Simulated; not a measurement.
# MoSe2 (P6_3/mmc): convergence test of the k-point mesh in Python

A script is to give a convergence test of the k-point mesh; the system is MoSe2 (P6_3/mmc).

The COD entry's cell or inner coordinates are ideal or old and differ from later refinements, so a difference from it is no clean test against experiment.

Program: an electronic-structure code through its Python package. Level of theory: DFT PBE, plane waves, PAW. These are calculated values, not measurements.

**Experimental background.**

For the layered 2H phase, a pair-distribution-function refinement of powder at room temperature gives $a = 3.2875$ Å and $c = 12.9255$ Å [6]. Rietveld refinement of commercial platelets gives $a = 3.285 \pm 0.003$ Å, $c = 12.921 \pm 0.003$ Å and a cell volume of $120.8 \pm 0.2$ Å$^3$ [4], in agreement to within about 0.1 %. An earlier experimental $c$ of 12.93 Å is quoted in [5]. Layer spacings read from electron micrographs are coarser: about 0.64 nm in powder [10], 0.65 nm in a nine-layer film on graphite [11] and 6.7 Å in a few-layer film [8], against roughly 6.5 Å from half of $c$. The indirect gap of a bulk crystal at room temperature is $1.137 \pm 0.001$ eV from photoluminescence and $1.16 \pm 0.02$ eV from a Tauc analysis of absorbance, a difference that the source ascribes to a Stokes shift [1]; it is, however, no larger than about one Tauc uncertainty. The direct A transition at K lies at 1.56 eV at 295 K in photoreflectance [3]. Exciton binding and electron–phonon coupling both place this transition below the static single-particle gap at K. Under hydrostatic pressure the A and B transitions rise by $2.3 \pm 0.1$ and $4.0 \pm 0.1$ meV/kbar [5]. Soft-X-ray photoemission at 14 K, with a resolution of roughly 0.1 eV, shows the top valence bands split by 190 meV at H, which the source takes as the spin–orbit splitting, and by 230 meV at K, where interlayer interaction also contributes [7].

Raman shifts of platelets, fitted linearly up to 7 GPa, increase by $1.68 \pm 0.08$ ($E_{1g}$), $1.3 \pm 0.2$ ($E_{2g}^1$) and $2.9 \pm 0.1$ cm$^{-1}$/GPa ($A_{1g}$) [4]. Metallization pressures spread widely. Infrared transmittance of a crystal in KBr gives an extrapolated indirect gap of 0.4 eV at 20.2 GPa and closure near 40 GPa, without a structural transition [2]; resistivity from the same study, in cubic BN, is quoted as showing metallization complete near 40 GPa [10]. Powder becomes metallic at about 26.1 GPa without a pressure medium and 29.4 GPa in helium [10], while an earlier Raman study in NaCl is quoted at about 18 GPa [10]. The criteria differ (gap extrapolation, transport, changes in Raman spectra), as do the stress conditions, and both may contribute to the spread. In core-level photoemission, a powder electrode has Mo $3d_{5/2}$ at 229.1 eV, Mo $3d_{3/2}$ at 232.2 eV and Se $3d_{5/2}$ at 54.6 eV [9]. The resulting Mo–Se $3d_{5/2}$ separation of 174.5 eV, which is free of the energy reference, matches the 174.4 eV of a slightly Se-poor film on sapphire [8]. Muon spin rotation on samples with dilute intrinsic defects finds a local field saturating near 310 mT at low temperature, interpreted as long-range static magnetic order [6]; this is unusual for a compound generally known as non-magnetic, and is no test of a calculation on the defect-free crystal.

Sources

[1] "Raman Scattering with infrared excitation resonant with MoSe$_2$ indirect band gap" (2022, arXiv:2208.02505)
[2] "Pressure induced metallization with absence of structural transition in layered molybdenum diselenide" (2015, doi:10.1038/ncomms8312)
[3] "Photoacoustic and modulated reflectance studies of indirect and direct band gap in van der Waals crystals" (2017, doi:10.1038/s41598-017-15763-1)
[4] "Mn-Intercalated MoSe$_2$ under pressure: electronic structure and vibrational characterization of a dilute magnetic semiconductor" (2019, arXiv:1906.09923)
[5] "Pressure coefficients for direct optical transitions in MoS2, MoSe2, WS2, and WSe2 crystals and semiconductor to metal transitions" (2016, doi:10.1038/srep26663)
[6] "Magnetism in Semiconducting Molybdenum Dichalcogenides" (2017, arXiv:1711.05392)
[7] "k-dependent proximity-induced modulation of spin-orbit interaction in MoSe2 interfaced with amorphous Pb" (2023, arXiv:2310.11317)
[8] "Structural and Electrical Properties of MoTe$_2$ and MoSe$_2$ Grown by Molecular Beam Epitaxy" (2016, arXiv:1603.02656)
[9] "Molybdenum dichalcogenide cathodes for aluminium-ion batteries" (2019, arXiv:1912.10607)
[10] "Pressure-induced metallization in MoSe2 under different pressure conditions" (2019, doi:10.1039/c8ra09441a)
[11] "Molecular beam epitaxial growth of MoSe2 on graphite, CaF2 and graphene" (2014, arXiv:1412.5728)

This is context; the session makes no direct comparison.

### 1 The system

The structure is hexagonal, space group P6_3/mmc (No. 194). Conventional cell: a = 3.288 Å, b = 3.288 Å, c = 12.900 Å, α = 90.00°, β = 90.00°, γ = 120.00°. Mo (site symmetry -6m2) is surrounded by 6 Se at 2.49 Å. Se (site symmetry 3m) is surrounded by 3 Mo at 2.49 Å.

No structure file is read: the coordinates are typed or built in the script.

### 2 The script

Input file mose2.py:

```python
'''Convergence of MoSe2 with the k-point mesh.'''

import dft as az

xtal = (
    az.Lattice.of([3.288, 0.0, 0.0], [-1.644, 2.847492, 0.0], [0.0, 0.0, 12.9])
    .atom('Mo', [1 / 3, 2 / 3, 0.25])
    .atom('Mo', [2 / 3, 1 / 3, 0.75])
    .atom('Se', [1 / 3, 2 / 3, 0.625])
    .atom('Se', [2 / 3, 1 / 3, 0.125])
    .atom('Se', [1 / 3, 2 / 3, 0.875])
    .atom('Se', [2 / 3, 1 / 3, 0.375])
)

calc = (
    xtal.calculation()
    .functional('PBE')
    .basis(38 * az.Ry)
    .occupations('cold', width=0.05)
)

rows = []
for value in [(3, 3, 1), (4, 4, 1), (5, 5, 1), (6, 6, 2), (8, 8, 2), (10, 10, 3)]:
    report = calc.kpoints(*value).run(threads=1).report
    rows.append((value, report['free_energy_ev'] / len(report['lattice']['sites']), report['n_iterations'], report['n_kpoints']))

print('        mesh   F/atom (eV)    iterations      k-points')
for row in rows:
    print(f'{str(row[0]):>12s}  {row[1]:12.5f}  {row[2]:12d}  {row[3]:12d}')

# the last row is the reference
for row in rows[:-1]:
    shift = 1000 * (row[1] - rows[-1][1])
    print(f'{row[0]}: {shift:+.2f} meV/atom' + ('  (within 5 meV)' if abs(shift) < 5 else ''))
```

### 3 The calls as engine input

The engine receives this input (first run):

```yaml
crystal:
  lattice:
    - [3.288, 0.0, 0.0]
    - [-1.644, 2.847492, 0.0]
    - [0.0, 0.0, 12.9]
  atoms:
    - { symbol: Mo, position: [0.3333333333333333, 0.6666666666666666, 0.25] }
    - { symbol: Mo, position: [0.6666666666666666, 0.3333333333333333, 0.75] }
    - { symbol: Se, position: [0.3333333333333333, 0.6666666666666666, 0.625] }
    - { symbol: Se, position: [0.6666666666666666, 0.3333333333333333, 0.125] }
    - { symbol: Se, position: [0.3333333333333333, 0.6666666666666666, 0.875] }
    - { symbol: Se, position: [0.6666666666666666, 0.3333333333333333, 0.375] }
basis:
  ecutwfc: 517.016338673772
kpoints:
  mp_grid:
    grid: [3, 3, 1]
hamiltonian:
  xc: pbe
scf:
  occupations:
    method: cold
    width: 0.05
```

### 4 The run

Run with:

```
python mose2.py
```

Output:

```text
        mesh   F/atom (eV)    iterations      k-points
   (3, 3, 1)   -5298.71748             8             3
   (4, 4, 1)   -5298.71776             8             4
   (5, 5, 1)   -5298.69810             7             5
   (6, 6, 2)   -5298.70381             8            14
   (8, 8, 2)   -5298.70382             8            20
 (10, 10, 3)   -5298.70397             8            28
(3, 3, 1): -13.52 meV/atom
(4, 4, 1): -13.80 meV/atom
(5, 5, 1): +5.86 meV/atom
(6, 6, 2): +0.16 meV/atom  (within 5 meV)
(8, 8, 2): +0.15 meV/atom  (within 5 meV)
```

Run time: 27 s. Hardware: 1 thread of Arm Neoverse V1, shared host; peak memory 0.54 GiB.

### 5 What changed from run to run

The engine's inputs for some of the other runs:

Run 3, against run 1:

```diff
@@ -17 +17 @@
-    grid: [3, 3, 1]
+    grid: [5, 5, 1]
```

Run 4, against run 1:

```diff
@@ -17 +17 @@
-    grid: [3, 3, 1]
+    grid: [6, 6, 2]
```

Run 6, against run 1:

```diff
@@ -17 +17 @@
-    grid: [3, 3, 1]
+    grid: [10, 10, 3]
```

### 6 The engine's runs

From the records of these 6 runs:

```
run       k mesh  energy from run 6 (meV/atom)  SCF cycles  CPU time (s)
  1    [3, 3, 1]                        -13.52           8           1.4
  2    [4, 4, 1]                        -13.80           8           1.8
  3    [5, 5, 1]                          5.86           7           1.9
  4    [6, 6, 2]                          0.16           8             5
  5    [8, 8, 2]                          0.15           8             7
  6  [10, 10, 3]                          0.00           8           9.7
```

### 7 What came out

| quantity | value |
| --- | --- |
| runs compared | 6 |
| last run but one, from the last | +0.15 meV/atom |
| within 5 meV/atom of the last run from | [6, 6, 2] |

From 6×6×2 on it stays within 5 meV an atom of the value at 10×10×3; the first row (3×3×1) is off by 13.5 meV and the last but one by 0.15 meV. It goes up and down, since the sum over k-points isn't variational. Caveats:
- Of the deposited cell: the entry's cell lengths or inner coordinates differ somewhat from later room-temperature determinations.
- Shifts are counted from the finest mesh, which is itself no proven limit.
